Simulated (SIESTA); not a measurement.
# Cu3Pd under changes of volume

One of the cells (12.753 Å³/atom); the others are scaled copies at fixed shape and fractional positions:

```xyz
4
Lattice="3.7215 0.0000 0.0000 0.0000 3.7215 0.0000 0.0000 0.0000 3.6832" Properties=species:S:1:pos:R:3 pbc="T T T"
Pd    0.0000    0.0000    0.0000
Cu    1.8607    1.8607    0.0000
Cu    1.8607    0.0000    1.8416
Cu    0.0000    1.8607    1.8416
```

```yaml
Program: SIESTA 5.4.2
Functional: PBEsol
Potentials_or_basis: PseudoDojo 0.4 standard (PBEsol files)
Basis: DZP (energy shift 0.003 Ry; two zetas on semicore shells)
Grid_cutoff: 800 Ry
Energy_shift: 0.003 Ry
k_mesh: 7 × 7 × 7
Occupations: fermi-dirac, width 0.05 eV
Spin: no spin polarisation
```

```tsv
volume (Å³/atom)	energy over the lowest point (meV/atom)	pressure (GPa)
11.752	?	?
12.003	2.59	3.5
12.253	0.00	-0.1
12.753	11.09	-6.8
13.003	23.85	-9.4
13.253	40.29	-11.5
```

Task: What does the run at 11.752 Å³/atom give?

Result: Energy over the lowest point 11.22 meV/atom; pressure 7.8 GPa.

Worked out: A Birch-Murnaghan fit of order 3 (a polynomial in V^(-2/3)) to the other rows has its minimum at 12.24 Å³/atom with B0 = V·E''(V) = 180 GPa and B' = 5.0 at fixed shape and positions, which overstates the stiffness. It gives 11.75 meV/atom at 11.752 Å³/atom, against the run's 11.22, and -dE/dV = 8.1 GPa, against 7.8.

Energies are extrapolated to zero smearing.

Caveats: short orbitals over semicore shells can move pressures by several GPa; the basis of atomic orbitals isn't converged, which shifts pressures, moduli and gaps.

Time and hardware: 6 timed runs behind this (PBEsol single point; inputs of 4 atoms) needed 85 s to 1.7 min of wall time each (median 95 s), on one thread of Intel Xeon 6975P-C (Granite Rapids). Launch command of the longest: `siesta < Cu3Pd.fdf > Cu3Pd.out 2>&1`. The hosts were shared, so the times are rough.
